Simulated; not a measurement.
# Varying the input for TiRh

The reference input for the program (plane-wave DFT with PAW):

```yaml
crystal:
  lattice:
    - [2.988, 0.0, 0.0]
    - [0.0, 2.988, 0.0]
    - [0.0, 0.0, 3.35]
  atoms:
    - { symbol: Ti, position: [0.5, 0.5, 0.5] }
    - { symbol: Rh, position: [0.0, 0.0, 0.0] }
basis:
  ecutwfc: 420
kpoints:
  mp_grid: { grid: [6, 6, 4] }
hamiltonian:
  xc: pbe
scf:
  occupations: { method: gaussian, width: 0.1 }
output:
  forces: true
  stress: true
  eigenvalues: true
```

Command:

```bash
dft run input.yaml --threads 1 --pin off --max-ram 1331MiB --backend cpu --events-out ev --progress --plain --runs-dir out
```

The run converges in 6 SCF iterations on 30 irreducible k-points: pressure 0.50 GPa, no gap.

The inputs are trials, many of them unsound on purpose. Their numbers show the effect of the settings and aren't properties of the material. Each trial's input is given as a difference from the reference's; energies are extrapolated to zero smearing where there is one, and pressure is positive in compression. Charged cells sit in a uniform background, and their pressures hang on that convention.

Trial 1:

```diff
 scf:
-  occupations: { method: gaussian, width: 0.1 }
+  occupations: { method: tetrahedron }
```

The run converges in 7 SCF iterations on 30 irreducible k-points: energy 4.78 meV per atom below the reference, pressure 0.73 GPa, no gap. It warns that the printed bands weren't solved further after the SCF; that forces and stress under tetrahedra may miss the energy's slope.

Trial 2:

```diff
+total_charge: 2
 scf:
+  max_iter: 20
 output:
+  populations: true
+magnetization:
+  spin_polarized: true
+  initial_magnetization: 4.0
```

The run converges in 13 SCF iterations on 30 irreducible k-points: pressure 52.04 GPa (with the neutralising background of the charged cell), no gap, cell moment 0.00 μB. It warns that the starting moments were lost.

Trial 3:

```diff
 basis:
-  ecutwfc: 420
+  ecutwfc: "30 Ry"
 kpoints:
-  mp_grid: { grid: [6, 6, 4] }
+  mp_grid: { kspacing: 1.2 }
 scf:
+  n_extra_bands: 5
```

The run converges in 7 SCF iterations on 6 irreducible k-points: energy 673 meV per atom above the reference, pressure 3.97 GPa, no gap. It warns that the cutoff lies under the recommended one, 420 eV for these potentials.

Trial 4:

```diff
 crystal:
+  symmetry: { tolerance: 0.001 }
 kpoints:
-  mp_grid: { grid: [6, 6, 4] }
+  mp_grid: { grid: [2, 2, 2], shift: [0.5, 0.5, 0.5] }
 scf:
-  occupations: { method: gaussian, width: 0.1 }
+  occupations: { method: tetrahedron }
```

The run converges in 13 SCF iterations on 1 irreducible k-point: energy 519 meV per atom below the reference, pressure -5.08 GPa, no gap. It warns that the printed bands weren't solved further after the SCF; that forces and stress under tetrahedra may miss the energy's slope.

Trial 5:

```diff
 basis:
-  ecutwfc: 420
+  ecutwfc: 40
 kpoints:
+  band_path: { path: [[0, 0, 0], [0.5, 0, 0], [0.5, 0.5, 0.5]], npoints: 8 }
 scf:
-  occupations: { method: gaussian, width: 0.1 }
+  occupations: { method: cold, width: 0.026 }
+  max_iter: 69
```

The program refuses the input:

```text
Error: inconsistent input (basis.ecutwfc, kpoints): the smallest per-k basis holds n_pw = 12 plane waves (k-point 27, counted from 0 among those solved) but the deck needs at least 16 band(s) per channel, and no run solves more bands than the smallest per-k basis has plane waves …
```

Next try, with these keys changed back:

```diff
 basis:
-  ecutwfc: 40
+  ecutwfc: 420
```

The run converges in 6 SCF iterations on 30 irreducible k-points: energy 0.12 meV per atom above the reference, pressure 0.36 GPa, no gap.

Trial 6:

```diff
 hamiltonian:
+  dispersion: d3bj
```

The run converges in 6 SCF iterations on 30 irreducible k-points: pressure -6.70 GPa, no gap.

Wall-clock times with 2 atoms in the input, where recorded: PBE+D3(BJ) single point, 1.9 s; PBE single point (6 runs), 1.3 to 8.4 s each. They ran on one thread (processor not recorded). The times give a sense of scale, and aren't a controlled comparison. The program was a development build.
